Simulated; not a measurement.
A plane-wave DFT run (scalar-relativistic PAW potentials unless the input names others): input and command.

```yaml
crystal:
  lattice:
    - [0.0, -5.4423087469, 0.0]
    - [5.4423087469, 0.0, 0.0]
    - [0.0, 0.0, 5.4423087469]
  atoms:
    - { symbol: Zn, position: [1.0, 0.5, 0.5] }
    - { symbol: Zn, position: [0.5, 0.0, 0.5] }
    - { symbol: Zn, position: [0.0, 0.0, 0.0] }
    - { symbol: Zn, position: [0.5, 0.5, 0.0] }
    - { symbol: S, position: [0.2397734778, 0.7602265222, 0.2397734778] }
    - { symbol: S, position: [0.7602265222, 0.2397734778, 0.2397734778] }
    - { symbol: S, position: [0.2397734778, 0.2397734778, 0.7602265222] }
    - { symbol: S, position: [0.7602265222, 0.7602265222, 0.7602265222] }
    - { symbol: "N", position: [0.5, 0.5, 0.5] }
  host:
    lattice:
      - [0.0, 2.7211543734, 2.7211543734]
      - [2.7211543734, 0.0, 2.7211543734]
      - [2.7211543734, 2.7211543734, 0.0]
    atoms:
      - { symbol: Zn, position: [0.0, 0.0, 0.0] }
      - { symbol: S, position: [0.25, 0.25, 0.25] }
total_charge: -1
basis:
  ecutwfc: "22.0 Ry"
  xc_grid: 2
kpoints:
  mp_grid: { grid: [2, 2, 2], shift: [0.5, 0.5, 0.5] }
hamiltonian:
  xc: pbe
scf:
  occupations: { method: gaussian, width: 0.01 }
output:
  forces: true
  eigenvalues: true
```

```bash
dft run input.yaml --threads 4 --pin off --max-ram 8192MiB --backend cpu --events-out ev --progress --plain --runs-dir out
```

Abridged log:
```
Warning: basis.ecutwfc = 299.32524870 eV is below the records' recommended 420 eV, and the density's cutoff is lower with it unless basis.ecutrho_ratio is high enough to keep the records' density cutoff: compare with a run at a higher cutoff
Basis set: ecut = 299.32524870 eV, 1863 PW (Γ), exchange–correlation on 64×64×64 points (8 copies of the dense FFT grid, shifted against one another)
Bands: 48, of which v1, the nominal top of the filled ones, is band 39 counted from 1 (38 counted from 0)
Symmetry: 24 space group operations
k-points: 1 of 8 (time reversal used)
SCF iter   1: F=—  HF=-17260.608425 eV  |F-HF|=—  |Δ(HF+E_count)|=         —  Δρ=6.62e-2  dr2=5.49e0  ethr=1.77e-3  ⟨swp⟩=6.0  Hψ=207  notcnv=0
SCF iter   2: F=—  HF=-17259.278500 eV  |F-HF|=—  |Δ(HF+E_count)|=    1.33e0  Δρ=4.69e-2  dr2=3.09e0  ethr=1.77e-3  ⟨swp⟩=2.0  Hψ=102  notcnv=0  defer=2
SCF iter   3: F=—  HF=-17259.311757 eV  |F-HF|=—  |Δ(HF+E_count)|=   3.33e-2  Δρ=3.13e-2  dr2=2.22e0  ethr=1.77e-3  ⟨swp⟩=2.0  Hψ=97  notcnv=0  defer=2
SCF iter   4: F=—  HF=-17259.284943 eV  |F-HF|=—  |Δ(HF+E_count)|=   2.68e-2  Δρ=3.12e-2  dr2=2.13e0  ethr=1.77e-3  ⟨swp⟩=1.0  Hψ=46  notcnv=0  defer=2
SCF iter   5: F=—  HF=-17259.259837 eV  |F-HF|=—  |Δ(HF+E_count)|=   2.51e-2  Δρ=2.95e-2  dr2=1.99e0  ethr=1.77e-3  ⟨swp⟩=1.0  Hψ=56  notcnv=0  defer=2
SCF iter   6: F=—  HF=-17259.347874 eV  |F-HF|=—  |Δ(HF+E_count)|=   8.80e-2  Δρ=2.79e-2  dr2=1.80e0  ethr=1.77e-3  ⟨swp⟩=2.0  Hψ=52  notcnv=0  defer=2
SCF iter   7: F=—  HF=-17259.244438 eV  |F-HF|=—  |Δ(HF+E_count)|=   1.03e-1  Δρ=2.40e-2  dr2=1.57e0  ethr=1.77e-3  ⟨swp⟩=2.0  Hψ=52  notcnv=0  defer=2
SCF iter   8: F=—  HF=-17259.121081 eV  |F-HF|=—  |Δ(HF+E_count)|=   1.23e-1  Δρ=1.98e-2  dr2=1.27e0  ethr=1.77e-3  ⟨swp⟩=2.0  Hψ=62  notcnv=0  defer=2
   ...
SCF iter  33: F=—  HF=-17259.051878 eV  |F-HF|=—  |Δ(HF+E_count)|=   4.76e-5  Δρ=1.23e-4  dr2=1.38e-5  ethr=3.36e-8  ⟨swp⟩=2.0  Hψ=61  notcnv=0  defer=2
SCF iter  34: F=—  HF=-17259.051921 eV  |F-HF|=—  |Δ(HF+E_count)|=   4.32e-5  Δρ=7.49e-5  dr2=8.11e-6  ethr=1.77e-8  ⟨swp⟩=2.0  Hψ=86  notcnv=0  defer=2
SCF iter  35: F=—  HF=-17259.051926 eV  |F-HF|=—  |Δ(HF+E_count)|=   4.49e-6  Δρ=4.95e-5  dr2=4.24e-6  ethr=1.04e-8  ⟨swp⟩=2.0  Hψ=86  notcnv=0  defer=2
SCF iter  36: F=—  HF=-17259.051927 eV  |F-HF|=—  |Δ(HF+E_count)|=   1.54e-6  Δρ=3.42e-5  dr2=2.18e-6  ethr=5.43e-9  ⟨swp⟩=2.0  Hψ=61  notcnv=0  defer=2
SCF iter  37: F=—  HF=-17259.051931 eV  |F-HF|=—  |Δ(HF+E_count)|=   3.57e-6  Δρ=1.73e-5  dr2=7.28e-7  ethr=2.79e-9  ⟨swp⟩=2.0  Hψ=86  notcnv=0  defer=2
SCF iter  38: F=—  HF=-17259.051932 eV  |F-HF|=—  |Δ(HF+E_count)|=   4.63e-7  Δρ=1.47e-5  dr2=4.60e-7  ethr=9.34e-10  ⟨swp⟩=2.0  Hψ=61  notcnv=0  defer=2
SCF iter  39: F=—  HF=-17259.051931 eV  |F-HF|=—  |Δ(HF+E_count)|=   6.64e-7  Δρ=1.24e-5  dr2=1.25e-7  ethr=5.90e-10  ⟨swp⟩=2.0  Hψ=81  notcnv=0  defer=2
SCF iter  40: F=-17259.051932 eV  HF=-17259.051932 eV  |F-HF|=2.22e-7  |Δ(HF+E_count)|=   7.35e-7  Δρ=5.92e-6  dr2=3.20e-8  ethr=1.28e-10  ⟨swp⟩=9.0  Hψ=206  notcnv=0
SCF 1 converged in 40 iterations: F = -17259.051932 eV  dr2 = 3.20e-8
SCF converged after 40 iterations
Free energy (F): -17259.051932 eV
Harris-Foulkes:  -17259.051932 eV  (|F-HF|=2.22e-7)
Internal energy: -17259.040648 eV  (E = F + TS)
E sigma→0 (E₀):  -17259.046290 eV
Entropy (-TS):   -0.011284 eV (-1.254 meV/atom)
Fermi energy:    8.005921 eV
--- Forces (eV/Å), atoms counted from 1 ---
  atom   1  Zn     0.00000000     0.00000000     0.00000000
  atom   2  Zn     0.00000000     0.00000000     0.00000000
  atom   3  Zn     0.00000000     0.00000000     0.00000000
  atom   4  Zn     0.00000000     0.00000000     0.00000000
  atom   5  S     -0.01063597    -0.01063597     0.01063597
  atom   6  S      0.01063597     0.01063597     0.01063597
  atom   7  S      0.01063597    -0.01063597    -0.01063597
  atom   8  S     -0.01063597     0.01063597    -0.01063597
  atom   9  N      0.00000000     0.00000000     0.00000000
```

Apart from outputs, empty bands and the relaxation, which only the reference makes, the input differs from a reference run on usual settings in basis.ecutwfc: 420 → "22.0 Ry". The reference, at the same geometry, ended its own course with largest force 0.004 eV/Å, no gap on the mesh. This run converged in 40 SCF iterations with an energy at zero smearing 82.93 meV/atom above the reference's, largest force 0.018 eV/Å, no gap on the mesh. Its cutoff is looser than usual, and the result moved.

Time: 1.4 s on 4 threads of Arm Neoverse V1, on a shared host, peak memory 0.31 GiB.